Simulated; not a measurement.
CoO:

```
Co O
1.0
    -1.50800    1.50800    2.10725
     1.50800   -1.50800    2.10725
     1.50800    1.50800   -2.10725
Co O
1 1
Cartesian
  0.0000 0.0000 0.0000
  0.0000 0.0000 2.1073
```

Program: an electronic-structure code. Alike in all runs: task single point; potentials or basis built-in PAW; cell as given; k mesh 9 × 9 × 9; cutoff (eV) 420; smearing gaussian 0.05 eV.

Question: Order these runs on this cell by their pressure, lowest first.
A. level LDA+U; spin collinear, random start; U Co d U = 7 eV
B. level PBE+U; spin collinear, program default start; U Co d U = 4 eV
C. level LDA+U; spin collinear, program default start; U Co d U = 3 eV; fixed moment (μB) 0

Answer: C (-29.2 GPa), A (-2.1 GPa), B (11.4 GPa).

Caveats: the magnetic or orbital state may not be the lowest; a cell with one magnetic atom can't hold antiferromagnetic order, which such compounds often take (some runs); the PAW data sets come from PBE, with cores solved anew for the run's functional, which leaves a small shift of forces and pressure (some runs); the pressure on the cell as given is tens of GPa (some runs); the total moment is fixed, so each spin has its own Fermi level (some runs); the thresholds are loose for stress (some runs).

Wall-clock times with 2 atoms in the input: LDA+U single point (2 runs), 22 to 55 s each; PBE+U single point, 73 s. They ran on 2 threads of Intel Xeon Platinum 8259CL (Skylake/Cascade Lake). Each time covers all that its run computed. The hosts were shared, and the program was a development build.
